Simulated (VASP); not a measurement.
Something may be wrong with this VASP 6.6.1 calculation of AlAs.

run.py

```python
from ase import Atoms
from ase.calculators.vasp import Vasp
from ase.dft.bandgap import bandgap

atoms = Atoms(
    ['As', 'As', 'Al', 'Al'],
    cell=[[4.002394052, 0.0, 0.0], [-2.001197026, 3.466174925, 0.0], [0.0, 0.0, 6.577805]],
    scaled_positions=[[0.6666666667, 0.3333333333, 0.875317], [0.3333333333, 0.6666666667, 0.375317], [0.6666666667, 0.3333333333, 0.500683], [0.3333333333, 0.6666666667, 0.000683]],
    pbc=True,
)
calc = Vasp(
    directory='calc',
    xc='optb88-vdw',
    pp='PBE',
    setups='recommended',
    prec='Accurate',
    encut=520,
    ediff=1e-06,
    ismear=0,
    sigma=0.05,
    lreal=False,
    lasph=True,
    nelm=85,
    algo='Normal',
    isif=2,
    lwave=False,
    lcharg=True,
    lelf=True,
    lvhar=True,
    kpts=[8, 8, 4],
    gamma=True,
    nbands=7,
)
atoms.calc = calc

print('energy (eV):', atoms.get_potential_energy())
print('free energy (eV):', atoms.get_potential_energy(force_consistent=True))
print('forces (eV/A):')
print(atoms.get_forces())
print('stress (eV/A^3, Voigt):', atoms.get_stress())
print('Fermi level (eV):', calc.get_fermi_level())
gap, top, bottom = bandgap(calc)
print('band gap (eV):', gap, 'from (spin, k, band)', top, 'to', bottom)
```

Potentials or basis: VASP PAW PBE potentials, release 64 (As, Al).

Command:

```sh
$ python run.py
```

Output:

```text
<dir> UserWarning: vdW has been enabled, however no location for the vdw_kernel.bindat file has been specified. Set ASE_VASP_VDW environment variable to copy the vdW kernel.
  warnings.warn(
Traceback (most recent call last):
  ...
ase.calculators.calculator.CalculationFailed: vasp in <dir> returned an error: 1 stderr is in vasp.out
```

OUTCAR:

```text
ENCUT = 520.000000
   EDIFF = 1.00e-06
   GGA = BO
[... 117 lines left out ...]
  0.125000  0.125000  0.000000      6.000000
[... 16 lines left out ...]
  0.250000  0.000000  0.500000      6.000000
  0.375000  0.000000  0.500000      6.000000
 [... further k-points ...]
```

Among its messages:

```text
The number of bands is not sufficient to hold all electrons. I am sorry, but this calculation does not make sense. If you want to calculate only selected states, you need to set either EFERMI or EREF. EREF specifies around which energy states are supposed to be calculated. I found NBANDS = 7, NELECT = 16. ---->  I REFUSE TO CONTINUE WITH THIS SICK JOB ... BYE!!! <----
```

Q: How did it end, and where is the flaw?

A: The program refused the input. The input holds a flaw that was put in on purpose: too few bands (NBANDS = 7).

Timing: the optB88-vdW single point behind this (4 atoms in its input) lasted 2.8 s of wall time on one MPI rank of Intel Xeon 6975P-C (Granite Rapids). The host was shared with other jobs, which can slow a run.
